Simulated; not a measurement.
## TiZn2O4: a ladder of calculations

Cell of run 1: an entry of the Crystallography Open Database (COD).

```cif
data_TiZn2O4
_symmetry_space_group_name_H-M 'P4_322'
_symmetry_Int_Tables_number 95
_cell_length_a 5.9927
_cell_length_b 5.9927
_cell_length_c 8.4266
_cell_angle_alpha 90.000
_cell_angle_beta 90.000
_cell_angle_gamma 90.000
loop_
_atom_site_label
_atom_site_type_symbol
_atom_site_symmetry_multiplicity
_atom_site_Wyckoff_symbol
_atom_site_fract_x
_atom_site_fract_y
_atom_site_fract_z
Ti Ti 4 b 0.5000 0.2361 0.0000
Zn5 Zn 4 a 0.2580 0.0000 0.2500
Zn9 Zn 4 c 0.2545 0.2545 0.6250
O13 O 8 d 0.2648 0.0307 0.0004
O21 O 8 d 0.2551 0.4867 0.0173
```

One atom of each set is listed.

Relaxed positions (PBE, cell held):

Ti (0.5000, 0.2385, 0.0000)
Zn5 (0.2447, 0.0000, 0.2500)
Zn9 (0.2529, 0.2529, 0.6250)
O13 (0.2647, 0.0241, 0.9997)
O21 (0.2657, 0.4862, 0.0175)

All runs are DFT with the program (plane waves and PAW, scalar-relativistic unless spin–orbit coupling is named, Γ-centred meshes, Fermi–Dirac smearing where given) in this cell.

Run 1: PBE, atoms as given; 420 eV, 4×4×3 k-points, smearing 0.02 eV.
Run 2: PBE, atoms relaxed; 420 eV, 4×4×3 k-points, smearing 0.02 eV.
Run 3: r2SCAN, at the relaxed atoms; 500 eV, 4×4×3 k-points, smearing 0.02 eV.

```tsv
run	Ti V_zz (η)	Zn5 V_zz (η)	Zn9 V_zz (η)
1	1.18 (0.37)	-1.85 (0.57)	-1.49 (0.70)
2	?	?	?
3	-0.39 (0.59)	-1.45 (0.39)	0.66 (0.46)
```

V_zz in 10²¹ V/m²; 3 of the 5 sets of like atoms are followed.

(1) Estimate the row of run 2.

Answers

(1) Ti: -0.34 (0.65); Zn5: -1.47 (0.36); Zn9: 0.65 (0.37). It lies nearest to run 3, from whose tensors on these sites it differs by 0.08 at most (largest principal value of the difference, on Ti). Taken one at a time, the positions of the atoms (as given or relaxed) move the tensors on these sites by up to 2.09 (largest principal value of the change, on Zn9), the functional (r2SCAN with its higher cutoff) by 0.08 (Ti). On some sites the largest principal value moves to another axis from run to run, and the sign of V_zz can flip with it. On Zn5 V_xx and V_yy change places between runs (or their axes turn by over 50°), so η hides a larger change.

With these PAW files V_zz is typically within 2 to 3 % of all-electron values, but misses above 10 % occur on Zn. In run 1 the atoms aren't at the calculated equilibrium (largest force 0.81 eV/Å). The cell isn't the equilibrium one in runs 1, 2 (calculated pressure 6, 5 GPa), and the entry's cell may itself be off.

Timing: 3 timed runs behind this (inputs of 28 atoms) took 1.8 to 11 min of wall time each, on one thread of Arm Neoverse V1. Launch command: `dft run input.yaml --threads 1 --pin off --max-ram 3072MiB --backend cpu --events-out ev --progress --plain --runs-dir out`. The hosts were shared, so the times are rough. The program was a development build.
